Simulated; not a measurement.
A crystal relaxed with r2SCAN in a PAW code has space group Pnma (No. 62) and a = 5.521 Å, b = 7.772 Å, c = 5.455 Å.

| atom | site | x | y | z |
| --- | --- | --- | --- | --- |
| Na | 4c | 0.9743 | 0.7500 | 0.9955 |
| Xx | 4b | 0.0000 | 0.5000 | 0.5000 |
| O | 8d | 0.7873 | 0.4647 | 0.2118 |
| O | 4c | 0.5138 | 0.7500 | 0.0689 |

With r2SCAN the valence top lies at k = (-0.052, 0, -0.104) and the conduction bottom at Γ, 3.226 eV higher; the smallest vertical gap, at Γ, is 3.229 eV. Least and direct gap differ so little that the kind isn't settled. The HSE06 gap is indirect, 4.20 eV (k = (-0.052, 0, -0.104) to Γ), below the direct gap of 4.21 eV at Γ. Least and direct gap differ so little that the kind isn't settled. Meshes: r2SCAN 6×4×6, HSE06 4×2×4. r2SCAN's ε∞ is 4.8, 4.7 and 4.7 along x, y and z.

Task: Which element is Xx?
A. Sb
B. Ta
C. Nb
D. V

Result: B. Xx is Ta: NaTaO₃ (Pnma) from a database structure. Around Na lie 8 O at 2.39–2.72 Å; around Ta lie 6 O at 1.98 Å; around O lie 2 Ta at 1.98 Å and 3 Na at 2.41–2.72 Å; around O lie 2 Ta at 1.98 Å and 2 Na at 2.39–2.57 Å.

Calculated for a static, non-magnetic cell.

No spin-orbit coupling is included; it can move band edges with weight on the heavy atoms by tenths of an eV.

Where an edge lies off the special points, it is a point of the mesh or the k point where a search put PBE's edge or least direct gap, reused for the other functionals, whose own edges may lie a little apart.

Coordinates of k points refer to the reciprocal vectors of the primitive cell of the runs.

The meshes of the hybrids are coarse, so their gaps aren't converged to the digits shown.

For a response run the program warns that the ground state's bands aren't all converged, so ε∞ carries an extra error.

Cost: 7 timed runs behind this (inputs of 20 atoms) needed 20 s to 4.4 min of wall time each (median 96 s), on one NVIDIA H100 GPU, with 2 threads of AMD EPYC 7R13 (Zen 3). Of these: r2SCAN relaxation, 20 s; PBE band structure, 39 s; r2SCAN single point, 67 s; PBE relaxation, 96 s; HSE06 single point, 4.4 min. The times give a sense of scale, and aren't a controlled comparison. The hosts were shared with other jobs. The program was a development build.
